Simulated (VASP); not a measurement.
Runs of VASP 6.6.1 on Mg3Sb2. It takes space group P-3m1 (No. 164, trigonal). The conventional cell has a = 4.582 Å, b = 4.582 Å, c = 7.244 Å, α = 90.00°, β = 90.00°, γ = 120.00°. Sb (site symmetry 3m) is surrounded by 7 Mg at 2.82 to 3.15 Å. Mg (site symmetry -3m) has 6 Sb at 3.15 Å as nearest neighbours. Around Mg (site symmetry 3m) lie 4 Sb at 2.82 to 2.86 Å. 

```csv
task,level,spin,cell,k mesh,cutoff (eV),gap on the mesh (eV),pressure (GPa),relaxed volume (Å³/atom),largest force (eV/Å)
band structure,TPSS,off,as given,7 × 7 × 4,520,0.52,(a),-,0.49
band structure,PW91,off,as given,7 × 7 × 4,520,0.37,-,-,-
band structure,TB-mBJ,off,as given,7 × 7 × 4,520,0.80,-,-,-
relaxation of cell and atoms,RPBE+D3,off,relaxed,7 × 7 × 4,600,0.19,0.0,(c),-
relaxation of cell and atoms,PBE+MBD,off,relaxed,7 × 7 × 4,600,0.14,0.0,25.19,0.01
relaxation of cell and atoms,revPBE+D4,off,relaxed,7 × 7 × 4,600,0.25,0.0,25.45,0.02
relaxation of cell and atoms,RPBE+D4,off,relaxed,7 × 7 × 4,600,0.22,0.0,25.26,0.02
relaxation of cell and atoms,vdW-DF2,off,relaxed,7 × 7 × 4,600,0.21,0.0,28.39,0.01
relaxation of cell and atoms,optPBE-vdW,off,relaxed,7 × 7 × 4,600,0.28,0.0,(b),-
relaxation of cell and atoms,revPBE,off,relaxed,7 × 7 × 4,600,0.22,0.0,27.18,-
relaxation of cell and atoms,PBE,off,relaxed,7 × 7 × 4,600,0.20,0.0,26.63,0.01
```

Alike in all rows: potentials or basis VASP PAW PBE potentials, release 64 (Sb, Mg); smearing fermi-dirac 0.05 eV.

**Question.** Estimate the missing entries.

**Answer.** (a) 0.7; (b) 26.78; (c) 26.36.

Caveats: spin-orbit coupling is left out, which moves the levels of the heavy elements; the PAW data sets were made with another functional, which shifts forces and pressure a little (some runs); an odd mesh through Γ misses points on the zone boundary, where band edges often lie (some runs); the mesh misses the band edges, which the band path finds closer together (some runs).

A k mesh can miss the band edges, and the runs leave out spin-orbit coupling on Sb.

Not every run made on this cell is shown here.

Timing: 11 timed runs behind this (inputs of 5 atoms) took 86 s to 17 min of wall time each (median 3.3 min), on one MPI rank of various AMD EPYC and Intel Xeon processors. Of these: PW91 band structure, 86 s; revPBE+D4 cell relaxation, 2.5 min; PBE cell relaxation, 2.9 min; RPBE+D3 cell relaxation, 3.3 min; TPSS band structure, 7.2 min; optPBE-vdW cell relaxation, 17 min. Launch command: `mpirun -np 1 vasp_std > vasp.out`. Each time covers all that its run computed. The hosts were shared with other jobs, which can slow a run.
